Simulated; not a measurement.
Wires are cut from relaxed bulk TaRu (Pm-3m, 15.98 Å³/atom, gap on the mesh 0.00 eV); atoms and period are relaxed, and energies count from that bulk.

These are results of DFT PBE, scalar-relativistic, plane waves, PAW, not measurements.

Cutoff 420 eV; k points 1×1×12 on the computed 20-atom cell (Γ-centred); Gaussian smearing, width 0.05 eV; no spin polarisation.

Start ([110] wire, 20 host atoms a period):

```yaml
crystal:
  lattice:
    - [15.70000, 0.00000, 0.00000]
    - [0.00000, 17.20000, 0.00000]
    - [0.00000, 0.00000, 4.48824]
  atoms:
    - { symbol: Ta, position: [0.42853, 0.73064, 0.00000] }
    - { symbol: Ta, position: [0.42853, 0.54613, 0.00000] }
    - { symbol: Ta, position: [0.42853, 0.36161, 0.00000] }
    - { symbol: Ta, position: [0.28559, 0.54613, 0.50000] }
    - { symbol: Ta, position: [0.28559, 0.36161, 0.50000] }
    - { symbol: Ta, position: [0.71441, 0.54613, 0.00000] }
    - { symbol: Ta, position: [0.71441, 0.36161, 0.00000] }
    - { symbol: Ta, position: [0.57147, 0.73064, 0.50000] }
    - { symbol: Ta, position: [0.57147, 0.54613, 0.50000] }
    - { symbol: Ta, position: [0.57147, 0.36161, 0.50000] }
    - { symbol: Ru, position: [0.28559, 0.63839, 0.00000] }
    - { symbol: Ru, position: [0.28559, 0.45387, 0.00000] }
    - { symbol: Ru, position: [0.57147, 0.63839, 0.00000] }
    - { symbol: Ru, position: [0.57147, 0.45387, 0.00000] }
    - { symbol: Ru, position: [0.57147, 0.26936, 0.00000] }
    - { symbol: Ru, position: [0.42853, 0.63839, 0.50000] }
    - { symbol: Ru, position: [0.42853, 0.45387, 0.50000] }
    - { symbol: Ru, position: [0.42853, 0.26936, 0.50000] }
    - { symbol: Ru, position: [0.71441, 0.63839, 0.50000] }
    - { symbol: Ru, position: [0.71441, 0.45387, 0.50000] }
```

Give the relaxed structure and its energy.

The free energy falls by 224 meV/atom.

* excess energy (eV per host atom): 1.021
* line energy (eV/Å): 4.688
* period (Å): 4.357
* gap on the mesh (eV): 0

Relaxed structure:
```yaml
crystal:
  lattice:
    - [15.70000, 0.00000, 0.00000]
    - [0.00000, 17.20000, 0.00000]
    - [0.00000, 0.00000, 4.35704]
  atoms:
    - { symbol: Ta, position: [0.41556, 0.73507, 0.00000] }
    - { symbol: Ta, position: [0.44298, 0.54844, 0.00000] }
    - { symbol: Ta, position: [0.42782, 0.33972, 0.00000] }
    - { symbol: Ta, position: [0.32181, 0.55023, 0.50000] }
    - { symbol: Ta, position: [0.29132, 0.37303, 0.50000] }
    - { symbol: Ta, position: [0.67819, 0.55023, 0.00000] }
    - { symbol: Ta, position: [0.70868, 0.37303, 0.00000] }
    - { symbol: Ta, position: [0.58444, 0.73507, 0.50000] }
    - { symbol: Ta, position: [0.55702, 0.54844, 0.50000] }
    - { symbol: Ta, position: [0.57218, 0.33972, 0.50000] }
    - { symbol: Ru, position: [0.30591, 0.63118, 0.00000] }
    - { symbol: Ru, position: [0.31054, 0.44829, 0.00000] }
    - { symbol: Ru, position: [0.56295, 0.66793, 0.00000] }
    - { symbol: Ru, position: [0.56303, 0.43617, 0.00000] }
    - { symbol: Ru, position: [0.58794, 0.26993, 0.00000] }
    - { symbol: Ru, position: [0.43705, 0.66793, 0.50000] }
    - { symbol: Ru, position: [0.43697, 0.43617, 0.50000] }
    - { symbol: Ru, position: [0.41206, 0.26993, 0.50000] }
    - { symbol: Ru, position: [0.69409, 0.63118, 0.50000] }
    - { symbol: Ru, position: [0.68946, 0.44829, 0.50000] }
```

Spin-orbit coupling is left out, which matters for the bands of heavy elements.

Each run keeps its start's symmetry and one magnetic start, so lower states can exist.

The run took 14 min on 4 threads of Intel(R) Xeon(R) 6975P-C (Granite Rapids) (shared host), peak memory 4.3 GiB.